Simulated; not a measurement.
# Li2BeF4: do the settings matter for the field gradients?

Cell: a COD entry, atoms as given.

Space group R-3:H (No. 148); a = 13.2900, c = 8.9100 Å, γ = 120.00°.

| site | Wyckoff | site symmetry | x | y | z |
| --- | --- | --- | --- | --- | --- |
| Li1 | 18f | 1 | 0.9785 | 0.7846 | 0.5816 |
| Li7 | 18f | 1 | 0.3170 | 0.4593 | 0.5818 |
| Be | 18f | 1 | 0.9845 | 0.7883 | 0.2493 |
| F19 | 18f | 1 | 0.6608 | 0.0102 | 0.5819 |
| F25 | 18f | 1 | 0.1106 | 0.8942 | 0.2519 |
| F31 | 18f | 1 | 0.5917 | 0.1299 | 0.4374 |
| F37 | 18f | 1 | 0.9181 | 0.7908 | 0.3923 |

One atom of each set is listed; the run and its k-mesh use a cell of 42 atoms with edges of 8.23, 8.23, 8.23 Å.

Reference run. All values are calculated (DFT, PBE, plane waves and PAW, scalar-relativistic, 420 eV cutoff, Γ-centred 3×3×3 k-points, Fermi–Dirac smearing 0.02 eV), not measured.

Problem. The input is changed as follows: `basis.ecutrho_ratio`: not typed → 1; `scf.max_iter`: not typed → 75. What happens to V_zz (10²¹ V/m²) and η?

Solution. 

```json
{"site": "Li1", "V_zz reference": "-0.052", "η reference": "0.97", "V_zz changed": "0.21", "η changed": "0.59"}
{"site": "Li7", "V_zz reference": "-0.031", "η reference": "0.69", "V_zz changed": "0.13", "η changed": "0.81"}
{"site": "Be", "V_zz reference": "0.043", "η reference": "0.90", "V_zz changed": "-0.19", "η changed": "0.77"}
{"site": "F19", "V_zz reference": "6.27", "η reference": "0.53", "V_zz changed": "4.99", "η changed": "0.46"}
{"site": "F25", "V_zz reference": "5.81", "η reference": "0.59", "V_zz changed": "4.86", "η changed": "0.58"}
{"site": "F31", "V_zz reference": "6.05", "η reference": "0.52", "V_zz changed": "4.92", "η changed": "0.49"}
{"site": "F37", "V_zz reference": "6.14", "η reference": "0.53", "V_zz changed": "4.96", "η changed": "0.54"}
```

The largest change of V_zz along a kept axis is on F19, from 6.27 to 4.99. In per cent, |V_zz| changes by -20 to -16 on F (all sites that start above 0.5). On Li1, Be, Li7 the largest principal value lies along another axis in the second run, so the two V_zz can't be compared directly. At these positions the changed run has forces up to 0.4 eV/Å, so its atoms aren't at their own equilibrium. SCF iterations: 7 and 8. New warnings: cutoff below recommended. The changed input holds a density cutoff far too low, so its numbers aren't properties of the crystal.

On the reference run: With these PAW files V_zz is typically within 2 to 3 % of all-electron values, but misses above 10 % occur on Li.

Run times: of two timed runs behind this (inputs of 42 atoms), the shorter took 50 s of wall time and the longer 67 s, on one thread of Arm Neoverse V2. Launch command: `dft run input.yaml --threads 1 --pin off --max-ram 3072MiB --backend cpu --events-out ev --progress --plain --runs-dir out`. The hosts were shared, and the program was a development build.
